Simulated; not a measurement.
## PtGe$_{2}$: how the energy converges with the cutoff

PtGe$_{2}$, P1, a = 5.824 Å, b = 6.196 Å, c = 2.932 Å, α, β, γ = 89.8°, 90.4°, 89.6°. The program: PBE, PAW, cutoff varied, Γ-centred 6×6×10 mesh on 6 atoms, Gaussian smearing 0.10 eV; no spin polarisation. Single points at one geometry with displaced atoms, the cutoff alone changed; ΔE is the energy at zero smearing over the run at 600 eV. The runs up to 350 eV lie under the cutoff recommended for these PAW datasets.

| cutoff (eV) | ΔE (meV/atom) |
| --- | --- |
| 200 | 9123.67 |
| 250 | 1345.68 |
| 300 | 140.13 |
| 350 | ? |
| 420 | 1.67 |

**Question.** Assume ΔE falls exponentially with the cutoff, fit y = ln ΔE against x, the cutoff in eV, to the other rows, and predict the missing value.

**Answer.** y = 9.119, 7.205, 4.943, 0.513. Means x = 292.5, y = 5.4450; Σ(Δx)² = 26675, ΣΔxΔy = -1047; the slope is their ratio. y = 16.93 − 0.03926 x, a factor of ten per 59 eV. At 350 eV this gives ΔE = 24.26 meV/atom. The run gave 9.88, a ratio of 2.46. Between neighbouring rows the decay runs from a factor of ten per 43 eV to one per 91 eV, so one exponential is only a rough guide. The fast fall gives way to a slow tail.

7 further runs of this set didn't finish or converge.

Cost: 6 runs of about 6.9 core-minutes in all, on Intel Xeon Processor @ 2.70GHz (shared hosts).